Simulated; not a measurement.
The system is TaS2.

```
Ta S
1.0
     3.33852    0.00000    0.00000
    -1.66926    2.89124    0.00000
     0.00000    0.00000   12.55107
Ta S
2 4
Cartesian
  0.0000 0.0000 9.4133
  0.0000 0.0000 3.1378
  0.0000 1.9275 4.6874
  1.6693 0.9637 10.9630
  1.6693 0.9637 7.8637
  0.0000 1.9275 1.5881
```

The cell is a database's computed one.

```yaml
Program: an electronic-structure code
Task: relaxation of cell and atoms
Functional: PBE
Dispersion: D4
Potentials_or_basis: built-in PAW
Cutoff: "420 eV (not typed: the program's choice for these potentials)"
k_mesh: 9 × 9 × 3
Occupations: fermi-dirac, width 0.05 eV
Spin: no spin polarisation
```

At the start: volume 20.19 Å³/atom.

Q: Where does the relaxation end?

A: It ends after 6 steps and the volume is 18.96 Å³/atom (-6.1 %); space group P6_3/mmc (No. 194, to 0.05 Å).

Step by step:
```
step  energy change (eV)  largest force (eV/Å)  volume (Å³)
   1              0.0000                0.1999       121.15
   2             -0.0372                0.0068       116.97
   3             -0.0473                0.0096       113.66
   4             -0.0474                0.0088       113.79
   5             -0.0474                0.0000       113.78
   6             -0.0465                0.0001       113.78
```

Final structure:
```
Ta S
1.0
     3.31153    0.00000    0.00000
    -1.65577    2.86787    0.00000
     0.00000    0.00000   11.98087
Ta S
2 4
Direct
  0.00000 0.00000 0.75000
  0.00000 0.00000 0.25000
  0.33333 0.66667 0.38063
  0.66667 0.33333 0.88063
  0.66667 0.33333 0.61937
  0.33333 0.66667 0.11937
```

Caveat: the plane-wave basis is chosen anew once the cell has moved, so the energies of steps on either side of that aren't comparable.

Timing: the PBE+D4 cell relaxation behind this (6 atoms in its input) took 16 s of wall time on 2 threads of Intel Xeon at 2.6 GHz (Ice Lake), with a peak memory of 0.5 GiB. Launch command: `dft run input.yaml --threads 2 --pin off --max-ram 5120MiB --backend cpu --events-out ev --progress --plain --runs-dir out`. The host was shared, and the program was a development build.
